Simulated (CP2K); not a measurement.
MnO2:

```
Mn O
1.0
     2.85658    0.00000    0.00000
    -1.42829    2.47387    0.00000
     0.00000    0.00000    4.60137
Mn O
1 2
Direct
  0.00000 0.00000 0.50000
  0.33333 0.66667 0.70629
  0.66667 0.33333 0.29371
```

Measurements of this composition are mostly on another form, of space group No. 136.

Base run:

```yaml
Program: CP2K 2026.2
Functional: PBE
Potentials_or_basis: GTH_POTENTIALS Mn GTH-BLYP-q15, O GTH-BLYP-q6; DZVP-MOLOPT-SR-GTH basis
Density_cutoff: 8163 eV
k_mesh: 11 × 11 × 6
Occupations: fermi-dirac, width 0.05 eV
Spin: collinear spin, ferromagnetic start
Starting_moments: "[4.0, 0.0, 0.0] μB"
```

Its results: pressure 5.5 GPa; site moments Mn +3.00; O +0.00 μB; largest force 0.317 eV/Å.

Q: The run is repeated on the same cell with these changes: potentials or basis from GTH_POTENTIALS Mn GTH-BLYP-q15, O GTH-BLYP-q6; DZVP-MOLOPT-SR-GTH basis to POTENTIAL_UZH Mn GTH-SCAN-q15, O GTH-SCAN-q6; DZVP-MOLOPT-SR-GTH basis; potentials from Mn GTH-BLYP-q15 of GTH_POTENTIALS, O GTH-BLYP-q6 of GTH_POTENTIALS to Mn GTH-SCAN-q15 of POTENTIAL_UZH, O GTH-SCAN-q6 of POTENTIAL_UZH. What comes out?

A: Pressure 6.9 GPa; site moments Mn +2.98; O +0.01 μB; largest force 0.397 eV/Å.

Caveats: the potentials were made for another functional, which shifts forces and pressure; the basis of atomic orbitals isn't converged, which shifts pressures, moduli and gaps; a cell with one magnetic atom can't hold antiferromagnetic order, which such compounds often take.

Cost: of two timed runs behind this (PBE single point; inputs of 3 atoms), the shorter needed 2.9 min of wall time and the longer 3.5 min, on one thread of Arm Neoverse V2. Launch command: `OMP_NUM_THREADS=1 cp2k.psmp -i mno2_scf.inp -o mno2_scf.out`. The hosts were shared with other jobs, which can slow a run.
